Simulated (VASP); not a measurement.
## MnIr in VASP: convergence with ENCUT

Input of the first run (ENCUT 200 eV); the others differ in this setting and in those tied to it:

INCAR

```
SYSTEM = MnIr
ALGO = Normal ; EDIFF = 1E-6
ENCUT = 200 ; GGA = PE
ISIF = 2 ; ISMEAR = 1
ISPIN = 2 ; LASPH = .True.
LCHARG = .False. ; LMAXMIX = 4
LORBIT = 11 ; LREAL = .False.
LWAVE = .False. ; MAGMOM = 0.6 4
NBANDS = 22 ; NELM = 100
PREC = Accurate ; SIGMA = 0.1
```

Contents of KPOINTS:

```
k-points
0
Gamma
  7 7 5
  0 0 0
```

File POSCAR:

```
MnIr
1.0
    2.7258966415      0.0000000000      0.0000000000
    0.0000000000      2.7258966415      0.0000000000
    0.0000000000      0.0000000000      3.6430000000
Ir Mn
1 1
Direct
   -0.0041520000     -0.0059970000     -0.0034520000
    0.4952490000      0.5025140000      0.5022240000
```

Potentials or basis: VASP PAW PBE potentials, release 64 (Ir, Mn_pv).

Launch:

```bash
$ cat potpaw_PBE.64/Ir/POTCAR potpaw_PBE.64/Mn_pv/POTCAR > POTCAR
$ mpirun -np 1 vasp_std > vasp.out
```

The cell isn't the ideal one: atoms moved at random, drawn with an rms of 0.02 Å.

Hardware: 1 thread of Intel(R) Xeon(R) Platinum 8559C (Emerald Rapids), on a shared host.

| ENCUT | energy less the tightest run, at zero smearing (meV/atom) | largest force (eV/Å) | largest site moment (μB) | SCF cycles | CPU time (s) | peak memory (GiB) |
| --- | --- | --- | --- | --- | --- | --- |
| 200 eV | 559.14 | 0.177 | 2.86 | 27 | 46 | 0.14 |
| 250 eV | 37.49 | 0.174 | 1.61 | 21 | 31 | 0.15 |
| 300 eV | -3.12 | 0.177 | 1.58 | 25 | 49 | 0.16 |
| 350 eV | -1.11 | 0.177 | 1.58 | 25 | 77 | 0.18 |
| 400 eV | 1.13 | 0.178 | 1.59 | 25 | 82 | 0.19 |
| 450 eV | 1.01 | 0.179 | 1.59 | 26 | 100 | 0.21 |
| 500 eV | 0.35 | 0.179 | 1.59 | 25 | 97 | 0.22 |
| 600 eV | 0.27 | 0.179 | 1.60 | 28 | 99 | 0.26 |
| 800 eV | 0.00 | 0.179 | 1.59 | 28 | 190 | 0.35 |

Against the tightest run, the energy stays within 1 meV/atom from 500 eV on; the largest force stays within 0.005 eV/Å from 300 eV on; the largest site moment stays within 0.02 μB from 250 eV on. The tightest run that finished is the yardstick and may itself not be fully converged.

Spin-orbit coupling is left out, which matters for the levels of Ir.
